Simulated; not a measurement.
# A series in temperature on LiBi

Harmonic vibrational free energy, entropy and heat capacity at constant volume, per atom, from the force constants of a q mesh, imaginary modes left out; plane waves with PAW datasets, Gamma-centred k mesh. The results are calculated, by an electronic-structure code.

Structure of every row (space group P4/mmm, No. 123):
```
cell vectors (Å)
   3.3217     0.0000     0.0000
   0.0000     3.3217     0.0000
   0.0000     0.0000     4.1950
atoms (fractions of the cell vectors)
Li  0.50000  0.50000  0.50000
Bi  0.00000  0.00000  0.00000
```

Settings of every row: functional PBEsol; dispersion none; spin none; wave cutoff 420 eV; k mesh 12x12x12; occupations fermi dirac; smearing width 0.15 eV; pressure 0 GPa; phonon method linear response; q mesh 4x4x4.

Limits: levels loosely converged; metal sensitive to the k mesh; no spin-orbit coupling, which can matter with elements this heavy; the cell comes from a prototype or a list of computed structures and needn't be the stable phase.

```csv
row,temperature (K),phonon heat capacity (kB/atom),phonon entropy (kB/atom),phonon free energy (meV/atom)
1,200,2.695,3.889,-9.6
2,300,2.855,5.018,-48.3
3,400,2.916,5.849,-95.3
4,500,2.946,6.503,-148.6
5,600,2.962,7.042,-207
6,700,2.972,7.499,-269.7
7,800,?,?,?
8,900,2.983,8.248,-405.7
9,1000,2.986,8.562,-478.1
```

Question: what phonon heat capacity and phonon entropy should row 7 give?

Worked fit of phonon heat capacity. At high temperature a harmonic heat capacity falls short of its limit by a term in 1/T², so take t = (100 K / T)². The shown rows have t = 0.25, 0.11111, 0.0625, 0.04, 0.02778, 0.02041, 0.01235, 0.01. Least squares give phonon heat capacity = 2.9997 − 1.3724 × t + 0.614 × t² kB/atom; a straight line predicts inner rows, each left out in turn, worse (root mean square 0.0035 against 0.00031 kB/atom). All shown rows lie on it to the printed digit. The constant, 2.9997 kB/atom, is to be held against the harmonic limit of 3 k_B an atom. The withheld row has t = 0.01562, so the fit gives 2.9997 − 1.3724 × (0.01562) + 0.614 × (0.01562)² = 2.978 kB/atom.

The calculation gave 2.978 kB/atom. The fit meets it to the printed digit.

Worked fit of phonon entropy. Entropy rises as the heat capacity times the change of ln T, so take t = ln(T / 300 K). The shown rows have t = -0.4055, 0, 0.2877, 0.5108, 0.6931, 0.8473, 1.0986, 1.204. Least squares give phonon entropy = 5.0264 + 2.84755 × t + 0.07715 × t² kB/atom; a straight line predicts inner rows, each left out in turn, worse (root mean square 0.019 against 0.0062 kB/atom). The rows lie off it by 0.005, -0.008, -0.003, 0.002, 0.005, 0.004, 0.000, -0.005 (root mean square 0.0046 kB/atom), a smooth pattern that one more power would take up: the form is only approximate. The slope at t = 0, 2.85 kB/atom, estimates the heat capacity at 300 K. The withheld row has t = 0.9808, so the fit gives 5.0264 + 2.84755 × (0.9808) + 0.07715 × (0.9808)² = 7.893 kB/atom.

The calculation gave 7.896 kB/atom. The fit lies 0.003 kB/atom (0.064 % of the column's range) below it; its largest miss of a shown row is 0.008 kB/atom.

The other values of row 7: phonon free energy -336.1 meV/atom.

Run time: the PBEsol phonon run behind this took 25 min on 2 threads (processor not recorded). The program was a development build.
